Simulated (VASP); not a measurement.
Set up this calculation in VASP 6.6.1, as the native input.

- Task: band structure
- Functional: LDA
- Potentials or basis: VASP PAW LDA potentials, release 64 (Au, In_d)
- Cutoff: 520 eV
- k mesh: 5 × 5 × 5
- Occupations: fermi-dirac, width 0.05 eV
- Spin: spin-orbit coupling, no magnetisation
- Further INCAR settings: ALGO = Normal; EDIFF = 1e-07; NBANDS = 50

The structure of In2Au lies in POSCAR:

```
In2Au
1.0
    0.0000000000      3.2510000000      3.2510000000
    3.2510000000      0.0000000000      3.2510000000
    3.2510000000      3.2510000000      0.0000000000
Au In
1 2
Direct
    0.0000000000      0.0000000000      0.0000000000
    0.7500000000      0.7500000000      0.7500000000
    0.2500000000      0.2500000000      0.2500000000
```

These files were run (other wordings do the same):

INCAR

```
  PREC = Accurate
  ENCUT = 520
  EDIFF = 1E-7
  ISMEAR = -1
  SIGMA = 0.05
  LREAL = False
  LASPH = True
  NELM = 60
  ALGO = Normal
  ISIF = 2
  LWAVE = False
  LCHARG = False
  LNONCOLLINEAR = True
  MAGMOM = 0 0 0 0 0 0 0 0 0
  LORBIT = 11
  LSORBIT = True
  GGA_COMPAT = False
  LMAXMIX = 4
  NBANDS = 50
```

KPOINTS

```
regular mesh
0
Gamma
  5 5 5
```

KPOINTS_OPT

```
path GXWKGLUWLK,UX
15
line-mode
reciprocal
 0.0000000000  0.0000000000  0.0000000000  G
 0.5000000000  0.0000000000  0.5000000000  X

 0.5000000000  0.0000000000  0.5000000000  X
 0.5000000000  0.2500000000  0.7500000000  W

 0.5000000000  0.2500000000  0.7500000000  W
 0.3750000000  0.3750000000  0.7500000000  K

 0.3750000000  0.3750000000  0.7500000000  K
 0.0000000000  0.0000000000  0.0000000000  G

 0.0000000000  0.0000000000  0.0000000000  G
 0.5000000000  0.5000000000  0.5000000000  L

 0.5000000000  0.5000000000  0.5000000000  L
 0.6250000000  0.2500000000  0.6250000000  U

 0.6250000000  0.2500000000  0.6250000000  U
 0.5000000000  0.2500000000  0.7500000000  W

 0.5000000000  0.2500000000  0.7500000000  W
 0.5000000000  0.5000000000  0.5000000000  L

 0.5000000000  0.5000000000  0.5000000000  L
 0.3750000000  0.3750000000  0.7500000000  K

 0.6250000000  0.2500000000  0.6250000000  U
 0.5000000000  0.0000000000  0.5000000000  X
```

Potentials or basis: VASP PAW LDA potentials, release 64 (Au, In_d).

The run is started by

```console
$ cat potpaw_LDA.64/Au/POTCAR potpaw_LDA.64/In_d/POTCAR > POTCAR
$ mpirun -np 1 vasp_ncl > vasp.out
```

It gave:

```json
{
 "Pressure": "-1.2 GPa",
 "Valence electrons inside the program's atomic spheres": "Au 9.80; In 11.43"
}
```

Run time: 8.5 min on 1 thread of AMD EPYC 9R45 96-Core Processor (Zen 5) (shared host), peak memory 0.33 GiB.
